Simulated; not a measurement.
# MgTe: convergence with k mesh

Crystal: MgTe.

```
CELL_PARAMETERS angstrom
0.00000 2.97240 2.97240
2.97240 0.00000 2.97240
2.97240 2.97240 0.00000
ATOMIC_POSITIONS crystal
Te 0.50000 0.50000 0.50000
Mg 0.00000 0.00000 0.00000
```

The cell comes from a database or a generator and needn't be the stable form of this composition.

| Property | Result |
| --- | --- |
| Program | unnamed code |
| Task | convergence study |
| Functional | PBEsol |
| Potentials or basis | all-electron LAPW, scalar-relativistic |
| Cutoff | 168 eV (chosen from the basis error) |
| Basis error allowed | 0.001 eV/atom |
| k mesh | 2 × 2 × 2 |
| Occupations | fermi-dirac, width 0.05 eV |
| Spin | no spin polarisation |

These are the settings of the first run; the series varies k mesh, with any setting tied to it.

Hardware: 1 thread of Arm Neoverse V2 (shared host).

The values tried are 2 × 2 × 2, 3 × 3 × 3, 4 × 4 × 4, 5 × 5 × 5, 6 × 6 × 6, 8 × 8 × 8, 10 × 10 × 10, 12 × 12 × 12, loosest first. From which on does the gap on the mesh stay within 0.01 eV of the tightest run that finished?

From 6 × 6 × 6 on.

```
      k mesh  energy less the tightest run, at zero smearing (meV/atom)  pressure (GPa)  gap on the mesh (eV)  SCF cycles  CPU time (s)  peak memory (GiB)
   2 × 2 × 2                                                     916.85            4.99                     -           8           1.3               0.21
   3 × 3 × 3                                                     188.65            0.63                 1.352           7           1.3               0.21
   4 × 4 × 4                                                      51.10           -0.48                 0.401           7           1.7               0.21
   5 × 5 × 5                                                      15.31           -0.80                 0.798           7             2               0.22
   6 × 6 × 6                                                       5.06           -0.90                 0.435           7           2.7               0.22
   8 × 8 × 8                                                       0.66           -0.95                 0.440           7           3.9               0.24
10 × 10 × 10                                                       0.09           -0.96                 0.441           7           6.3               0.27
12 × 12 × 12                                                       0.00           -0.96                 0.438           7           8.6               0.31
```

Against the tightest run, the energy stays within 1 meV/atom from 8 × 8 × 8 on; the pressure stays within 0.1 GPa from 6 × 6 × 6 on. Meshes of other sizes hit other points, so gaps and Fermi surfaces needn't settle smoothly. The tightest run that finished is the yardstick and may itself not be fully converged.

Caveat, for the tightest run too: spin-orbit coupling is left out, which moves the levels of the heavy elements.
